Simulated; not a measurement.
Runs of the program on Th. Symmetry: Im-3m, No. 229, cubic system. The conventional cell has a = 4.110 Å, b = 4.110 Å, c = 4.110 Å, α = 90.00°, β = 90.00°, γ = 90.00°. Th (site symmetry m-3m) is surrounded by 8 Th at 3.56 Å. This isn't the form of Th at room conditions, which is fcc.

| task | level | potentials or basis | spin | cell | k mesh | cutoff (eV) | smearing | other keys | mesh quality | gap on the mesh (eV) | pressure (GPa) | moment (μB) |
| --- | --- | --- | --- | --- | --- | --- | --- | --- | --- | --- | --- | --- |
| projected density of states | r2SCANh+D3(BJ) | NC | SOC, no magnetisation | as given | 7 × 7 × 7 | 960 | cold 0.05 eV | - | not flagged | none | -2.4 | - |
| projected density of states | PBEsol+D3(BJ) | built-in PAW | non-collinear, ferromagnetic start | as given | 9 × 9 × 9 | 420 | fermi-dirac 0.05 eV | kpoints.mp_grid.shift = [0.5, 0.5, 0.5]; hamiltonian.dispersion = d3bj | not flagged | none | -9.1 | 0.00 |
| single point | PBE | built-in PAW | off | cell strained at random at fixed volume | 9 × 9 × 9 | 420 | fermi-dirac 0.05 eV | - | not flagged | none | -3.4 | - |
| relaxation of cell and atoms | BLYP | NC | non-collinear, ferromagnetic start, SOC | relaxed | 9 × 9 × 9 | 1660 | fermi-dirac 0.05 eV | - | not flagged | - | 0.0 | 0.00 |
| density of states | r2SCANh | built-in PAW | off | as given | 6 × 6 × 6 | 500 | fermi-dirac 0.05 eV | scf.occupations.method = fermi_dirac; scf.occupations.width = 0.05; … | coarse | none | -2.6 | - |
| atomic charges | revPBE | NC | SOC, no magnetisation | as given | 9 × 9 × 9 | 1660 | gaussian 0.01 eV | - | not flagged | none | -2.4 | - |
| single point | RPBE+D4 | NC | SOC, no magnetisation | as given | 9 × 9 × 9 | 960 | gaussian 0.025 eV | - | not flagged | none | (a) | - |

Task: Fill in the values left out.

Result: (a) -5.6.

Caveats: some runs use coarse meshes; the potentials were made for another functional, which shifts forces and pressure (some runs); pairwise dispersion overbinds metals, which lowers pressure and volume (some runs); spin-orbit coupling is left out, which moves the levels of the heavy elements (some runs); the magnetic or orbital state may not be the lowest (some runs); the thresholds are loose for stress (some runs); the PAW data sets come from PBE, with cores solved anew for the run's functional, which leaves a small shift of forces and pressure (some runs); the starting moments weren't kept (some runs).

A k mesh can miss the band edges, and rows without SOC leave out spin-orbit coupling on Th.

A gap of «none» marks a metal or a gap under the smearing width.

The runs don't all hold the same shells in valence.

Time and hardware: 7 timed runs behind this needed 3.2 s to 5.4 min of wall time each (median 18 s), on 2 threads of Arm Neoverse V2. Of these: PBE single point, 3.2 s; RPBE+D4 single point with spin-orbit coupling, 5.5 s; BLYP cell relaxation with spin-orbit coupling, 5.4 min. Launch command: `dft run input.yaml --threads 2 --pin off --max-ram 5120MiB --backend cpu --events-out ev --progress --plain --runs-dir out`. Each time covers all that its run computed. The hosts were shared with other jobs. The program was a development build.
